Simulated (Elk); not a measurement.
# TiC (Fm-3m) in Elk: reference runs, part 2 of 3

Elk 11.2.3 (patched build). The steps go on from the part before.

## Step 5: Equation of state, PBEsol, 9.95 Å³/atom (volume scaled by 0.98)

Contents of elk.in:

```
tasks
  0

xctype
  22

rgkmax
  10.0

gmaxvr
  20.0

lmaxapw
  10

lmaxo
  8

nrmtscf
  1.5

nxlo
  2

lorbcnd
  .true.

nempty
  8

epspot
  1e-06

epsengy
  1e-05

maxscl
  120

stype
  3

swidth
  0.001837466

tforce
  .true.

sppath
  './'

avec
  0.00000000000 4.06514743186 4.06514743186
  4.06514743186 0.00000000000 4.06514743186
  4.06514743186 4.06514743186 0.00000000000

atoms
  2
  'Ti.in'
  1
  0.0000000000 0.0000000000 0.0000000000   0.000 0.000 0.000
  'C.in'
  1
  0.5000000000 0.5000000000 0.5000000000   0.000 0.000 0.000

ngridk
  11 11 11
```

Contents of Ti.in:

```
 'Ti'                                       : spsymb
 'titanium'                                 : spname
  -22.0000                                  : spzn
   87256.20317                              : spmass
  0.426401E-06    2.1800    49.1981    500    : rminsp, rmt, rmaxsp, nrmt
   9                                        : nstsp
   1   0   1   2.00000  T                   : nsp, lsp, ksp, occsp, spcore
   2   0   1   2.00000  T
   2   1   1   2.00000  T
   2   1   2   4.00000  T
   3   0   1   2.00000  F
   3   1   1   2.00000  F
   3   1   2   4.00000  F
   3   2   2   2.00000  F
   4   0   1   2.00000  F
   1                                        : apword
    0.1500   0  F                           : apwe0, apwdm, apwve
   0                                        : nlx
   5                                        : nlorb
   0   2                                    : lorbl, lorbord
    0.1500   0  F                           : lorbe0, lorbdm, lorbve
    0.1500   1  F
   1   2                                    : lorbl, lorbord
    0.1500   0  F                           : lorbe0, lorbdm, lorbve
    0.1500   1  F
   2   2                                    : lorbl, lorbord
    0.1500   0  F                           : lorbe0, lorbdm, lorbve
    0.1500   1  F
   0   2                                    : lorbl, lorbord
    0.1500   0  F                           : lorbe0, lorbdm, lorbve
   -2.2872   0  T
   1   2                                    : lorbl, lorbord
    0.1500   0  F                           : lorbe0, lorbdm, lorbve
   -1.4164   0  T
```

Contents of C.in:

```
 'C'                                        : spsymb
 'carbon'                                   : spname
  -6.00000                                  : spzn
   21894.16674                              : spmass
  0.816497E-06    1.6400    39.9481    300    : rminsp, rmt, rmaxsp, nrmt
   4                                        : nstsp
   1   0   1   2.00000  T                   : nsp, lsp, ksp, occsp, spcore
   2   0   1   2.00000  F
   2   1   1   1.00000  F
   2   1   2   1.00000  F
   1                                        : apword
    0.1500   0  F                           : apwe0, apwdm, apwve
   0                                        : nlx
   3                                        : nlorb
   0   2                                    : lorbl, lorbord
    0.1500   0  F                           : lorbe0, lorbdm, lorbve
    0.1500   1  F
   1   2                                    : lorbl, lorbord
    0.1500   0  F                           : lorbe0, lorbdm, lorbve
    0.1500   1  F
   0   2                                    : lorbl, lorbord
    0.1500   0  F                           : lorbe0, lorbdm, lorbve
   -0.5012   0  T
```

Potentials or basis: APW+lo converged.

Command:

```console
OMP_NUM_THREADS=2 elk
```

INFO.OUT:

```text
┌─────────────────────────┐
│ Elk code version 11.2.3 │
└─────────────────────────┘

All units are atomic (Hartree, Bohr, etc.)

┌─────────────────────────────────────────────────┐
│ Ground-state run starting from atomic densities │
└─────────────────────────────────────────────────┘

Lattice vectors :
   0.000000000       4.065147432       4.065147432
   4.065147432       0.000000000       4.065147432
   4.065147432       4.065147432       0.000000000

Reciprocal lattice vectors :
 -0.7728114924      0.7728114924      0.7728114924
  0.7728114924     -0.7728114924      0.7728114924
  0.7728114924      0.7728114924     -0.7728114924

Unit cell volume      :    134.3565670
Brillouin zone volume :    1.846208332

Muffin-tin inner radius fraction :   0.1000000000E-01

Nuclei treated as point charges

Species : 1 (Ti)
 parameters loaded from : Ti.in
 name : titanium
 nuclear charge    :   -22.00000000
 electronic charge :    22.00000000
 atomic mass :    87256.20317
 muffin-tin radius :    2.180000000
 number of radial points in muffin-tin :    749
 inner part over the whole radius :   0.9851172306E-02
 number on inner part of muffin-tin    :    531
 approximate nuclear radius :   0.6805665174E-04
 number of mesh points to nuclear radius :    259
 atomic positions (lattice), magnetic fields (Cartesian) :
  1 :   0.00000000  0.00000000  0.00000000    0.00000000  0.00000000  0.00000000

Species : 2 (C)
 parameters loaded from : C.in
 name : carbon
 nuclear charge    :   -6.000000000
 electronic charge :    6.000000000
 atomic mass :    21894.16674
 muffin-tin radius :    1.640000000
 number of radial points in muffin-tin :    449
 inner part over the whole radius :   0.9767436569E-02
 number on inner part of muffin-tin    :    310
 approximate nuclear radius :   0.4747601631E-04
 number of mesh points to nuclear radius :    135
 atomic positions (lattice), magnetic fields (Cartesian) :
  1 :   0.50000000  0.50000000  0.50000000    0.00000000  0.00000000  0.00000000

Total number of atoms per unit cell :    2
Total muffin-tin volume :    61.87335734
 ratio of muffin-tin to unit cell volume :   0.4605160636

Spin treatment :
 spin-unpolarised

Number of Bravais lattice symmetries :   48
Number of crystal symmetries         :   48
Crystal has inversion symmetry
Real symmetric eigensolver will be used

k-point grid :     11    11    11
k-point offset :    0.000000000       0.000000000       0.000000000
k-point set is reduced with full crystal symmetry group
Total number of k-points :       56

Muffin-tin radius times maximum |G+k| :    10.00000000
 using average radius
Maximum |G+k| for APW functions       :    5.235602094
Maximum (1/2)|G+k|²                   :    13.70576464
Maximum |G| for potential and density :    20.00000000
Constant for pseudocharge density :   11
 order of it for each species :   18  18
 order of it for pair densities of each species (exact exchange by exxq0 0: 20) :   18  15
Radial integration step length :    1

G-vector grid sizes :     40    40    40
Number of G-vectors :    18149

Maximum angular momentum used for
 APW functions            :   10
 outer part of muffin-tin :    8
 inner part of muffin-tin :    2

Total nuclear charge    :   -28.00000000
Total core charge       :    12.00000000
Total valence charge    :    16.00000000
Total excess charge     :    0.000000000
Total electronic charge :    28.00000000

Effective Wigner radius, rₛ :    1.046335000

Number of empty states         :     16
Total number of valence states :     25
Total number of core states    :     12

Conduction state local-orbitals added automatically
Third-order local-orbitals added for an l without core states : F
Total number of local-orbitals :    208

Exchange-correlation functional :     22     0     0
 PBEsol, Phys. Rev. Lett. 100, 136406 (2008)
 gradient requirement :    1
 generalised gradient approximation (GGA)

Smearing type :    3
[... 16 lines left out ...]

Energies :
 Fermi                       :     0.25421224113293
 sum of occupied eigenvalues :     -515.43344705473
 electron kinetic            :      895.81962973517
 core electron kinetic       :      823.85797744660
 Coulomb                     :     -1740.6990175697
 Coulomb potential           :     -1353.5859294424
 nuclear-nuclear             :     -164.31247604902
 electron-nuclear            :     -1803.4056331885
 Madelung                    :     -1063.9060528485
 xc potential                :     -57.667147347492
 exchange                    :     -45.006236653651
 correlation                 :     -1.3371914773558
 electron entropic           :    -0.44165373197712E-04
 total energy                :     -891.22286013092

Density of states at Fermi energy :    4.297495780
 (states/Hartree/unit cell)

Estimated indirect band gap :   0.1589536669E-02
 from k-point 31 to k-point 7
Estimated direct band gap   :   0.3242064526E-01
 at k-point 7

Charges :
 core                        :    12.00000000
 valence                     :    16.00000000
 interstitial                :    3.118759141
 muffin-tins (core leakage)
  species : 1 (Ti)
   atom 1                    :    19.30572491     ( -0.7321608102E-06)
  species : 2 (C)
   atom 1                    :    5.575515951     (  0.1447131698E-04)
 total in muffin-tins        :    24.88124086
 total calculated charge     :    27.99991320
 total charge                :    28.00000000
 error                       :   0.8680435402E-04

┌─────────────────┐
│ Loop number : 2 │
└─────────────────┘

Energies :
 Fermi                       :     0.25663622471712
 sum of occupied eigenvalues :     -515.45378198589
 electron kinetic            :      895.84733865045
 core electron kinetic       :      823.82101630693
 Coulomb                     :     -1740.7809182021
 Coulomb potential           :     -1353.5285706482
 nuclear-nuclear             :     -164.31247604902
 electron-nuclear            :     -1803.6282278761
 Madelung                    :     -1064.0166328780
 xc potential                :     -57.772549988156
 exchange                    :     -45.008173484050
 correlation                 :     -1.3376468567981
 electron entropic           :    -0.41468153858413E-04
 total energy                :     -891.27944136065

Density of states at Fermi energy :    3.885262292
 (states/Hartree/unit cell)

Estimated indirect band gap :   0.4426486369E-02
 from k-point 31 to k-point 7
Estimated direct band gap   :   0.3263936413E-01
 at k-point 7

Charges :
 core                        :    12.00000000
 valence                     :    16.00000000
 interstitial                :    3.122802577
 muffin-tins (core leakage)
  species : 1 (Ti)
   atom 1                    :    19.32698324     ( -0.7321775684E-06)
  species : 2 (C)
   atom 1                    :    5.550214186     (  0.1449726719E-04)
 total in muffin-tins        :    24.87719742
 total calculated charge     :    27.99991479
 total charge                :    28.00000000
 error                       :   0.8520654083E-04

RMS change in Kohn-Sham potential (target) :    1.903819091     (  0.1000000000E-05)
Absolute change in total energy (target)   :   0.5658122973E-01 (  0.1000000000E-04)

[... 15 loops left out; their totals and residuals stand in TOTENERGY.OUT and RMSDVS.OUT ...]

┌──────────────────┐
│ Loop number : 18 │
└──────────────────┘

Energies :
 Fermi                       :     0.41543116126399
 sum of occupied eigenvalues :     -512.80775736240
 electron kinetic            :      898.71187745679
 core electron kinetic       :      823.72666957304
 Coulomb                     :     -1743.1054380508
 Coulomb potential           :     -1350.7518504504
 nuclear-nuclear             :     -164.31247604902
 electron-nuclear            :     -1811.0877398205
 Madelung                    :     -1067.7295128257
 xc potential                :     -60.767784368818
 exchange                    :     -45.143174110529
 correlation                 :     -1.3506434018727
 electron entropic           :    -0.89351638943911E-04
 total energy                :     -890.88746745809

Density of states at Fermi energy :    7.228150997
 (states/Hartree/unit cell)

Estimated indirect band gap :   0.7057217343E-02
 from k-point 35 to k-point 26
Estimated direct band gap   :   0.1103826076E-01
 at k-point 2

Charges :
 core                        :    12.00000000
 valence                     :    16.00000000
 interstitial                :    3.133343619
 muffin-tins (core leakage)
  species : 1 (Ti)
   atom 1                    :    20.04051689     ( -0.7324991138E-06)
  species : 2 (C)
   atom 1                    :    4.826139490     (  0.1479303364E-04)
 total in muffin-tins        :    24.86665638
 total calculated charge     :    27.99995784
 total charge                :    28.00000000
 error                       :   0.4216400952E-04

RMS change in Kohn-Sham potential (target) :   0.7791262713E-07 (  0.1000000000E-05)
Absolute change in total energy (target)   :   0.9837759762E-05 (  0.1000000000E-04)

Convergence targets achieved

┌──────────────────┐
│ Loop number : 19 │
└──────────────────┘

Energies :
 Fermi                       :     0.41543115636741
 sum of occupied eigenvalues :     -512.80775780294
 electron kinetic            :      898.71187747620
 core electron kinetic       :      823.72666931497
 Coulomb                     :     -1743.1054385621
 Coulomb potential           :     -1350.7518502501
 nuclear-nuclear             :     -164.31247604902
 electron-nuclear            :     -1811.0877410569
 Madelung                    :     -1067.7295134370
 xc potential                :     -60.767785029044
 exchange                    :     -45.143174145032
 correlation                 :     -1.3506434028980
 electron entropic           :    -0.89351655582816E-04
 total energy                :     -890.88746798546

Density of states at Fermi energy :    7.228152963
 (states/Hartree/unit cell)

Estimated indirect band gap :   0.7057213670E-02
 from k-point 35 to k-point 26
Estimated direct band gap   :   0.1103826114E-01
 at k-point 2

Charges :
 core                        :    12.00000000
 valence                     :    16.00000000
 interstitial                :    3.133343604
 muffin-tins (core leakage)
  species : 1 (Ti)
   atom 1                    :    20.04051696     ( -0.7324995721E-06)
  species : 2 (C)
   atom 1                    :    4.826139435     (  0.1479303389E-04)
 total in muffin-tins        :    24.86665640
 total calculated charge     :    27.99995784
 total charge                :    28.00000000
 error                       :   0.4216400751E-04

┌──────────────────────────────┐
│ Self-consistent loop stopped │
└──────────────────────────────┘

Wrote STATE.OUT

Warning : forces can be off the total's slope at a low rgkmax or by a GGA

Forces :
 species :    1 (Ti)
  atom :    1
   Hellmann-Feynman          :    -0.00000000    0.00000000    0.00000000
   IBS                       :     0.00000000   -0.00000000   -0.00000000
   total force               :     0.00000000    0.00000000   -0.00000000
   total magnitude           :     0.00000000
 species :    2 (C)
  atom :    1
   Hellmann-Feynman          :     0.00000000    0.00000000   -0.00000000
   IBS                       :    -0.00000000   -0.00000000    0.00000000
   total force               :    -0.00000000   -0.00000000    0.00000000
   total magnitude           :     0.00000000
```

Run time: 57 s. Hardware: 2 threads of Arm Neoverse V2, shared host; peak memory 0.14 GiB.

What came out:

```yaml
Free_energy: -24242.2830 eV
Band_gap_on_the_k_mesh: none (metal or under the smearing width)
Density_of_states_at_the_Fermi_level: 0.27 states/eV per cell
```

## Step 6: Equation of state, PBEsol, 10.36 Å³/atom (volume scaled by 1.02)

elk.in, as its differences from that of step 5:

```diff
@@ -52,5 +52,5 @@
 avec
-  0.00000000000 4.06514743186 4.06514743186
-  4.06514743186 0.00000000000 4.06514743186
-  4.06514743186 4.06514743186 0.00000000000
+  0.00000000000 4.11971968120 4.11971968120
+  4.11971968120 0.00000000000 4.11971968120
+  4.11971968120 4.11971968120 0.00000000000
```

Ti.in is that of step 5.

C.in is that of step 5.

Potentials or basis: APW+lo converged.

Command:

```console
OMP_NUM_THREADS=2 elk
```

Wall time 63 s (2 threads of Arm Neoverse V2, shared host); peak memory 0.14 GiB.

Results (log left out):

```
Free energy                          : -24242.2494 eV
Band gap on the k mesh               : none (metal or under the smearing width)
Density of states at the Fermi level : 0.26 states/eV per cell
```

## Step 7: Equation of state, PBEsol, 10.56 Å³/atom (volume scaled by 1.04)

elk.in, as its differences from that of step 6:

```diff
@@ -52,5 +52,5 @@
 avec
-  0.00000000000 4.11971968120 4.11971968120
-  4.11971968120 0.00000000000 4.11971968120
-  4.11971968120 4.11971968120 0.00000000000
+  0.00000000000 4.14647185724 4.14647185724
+  4.14647185724 0.00000000000 4.14647185724
+  4.14647185724 4.14647185724 0.00000000000
```

Ti.in is that of step 6.

C.in is that of step 6.

Command:

```console
OMP_NUM_THREADS=2 elk
```

It took 62 s on 2 threads of Arm Neoverse V2, shared host; peak memory 0.14 GiB.

It converged, with:

```
Free energy                          : -24242.2154 eV
Band gap on the k mesh               : none (metal or under the smearing width)
Density of states at the Fermi level : 0.26 states/eV per cell
```

## Step 8: Equation of state, PBEsol, 10.77 Å³/atom (volume scaled by 1.06)

elk.in, as its differences from that of step 7:

```diff
@@ -52,5 +52,5 @@
 avec
-  0.00000000000 4.14647185724 4.14647185724
-  4.14647185724 0.00000000000 4.14647185724
-  4.14647185724 4.14647185724 0.00000000000
+  0.00000000000 4.17288321814 4.17288321814
+  4.17288321814 0.00000000000 4.17288321814
+  4.17288321814 4.17288321814 0.00000000000
```

Ti.in is that of step 7.

C.in is that of step 7.

Command:

```console
OMP_NUM_THREADS=2 elk
```

It took 65 s on 2 threads of Arm Neoverse V2, shared host; peak memory 0.14 GiB.

The run converged. Its results:

- Free energy: -24242.1716 eV
- Band gap on the k mesh: none (metal or under the smearing width)
- Density of states at the Fermi level: 0.26 states/eV per cell

## Step 9: Equation of state, PBEsol

Potentials or basis: APW+lo converged.

No new run: the results of the series are fitted here.

Results:

| Item | Value |
| --- | --- |
| Equilibrium volume | 9.89 Å³/atom |
| Bulk modulus | 268 GPa |
| Pressure derivative of the bulk modulus | 4.0 |

Energy against volume, from the lowest point:
```csv
volume (Å³/atom),energy (meV/atom)
9.548,10.35
9.752,1.42
9.955,0.00
10.158,5.35
10.361,16.81
10.564,33.78
10.767,55.71
```

[end of part 2 of 3]
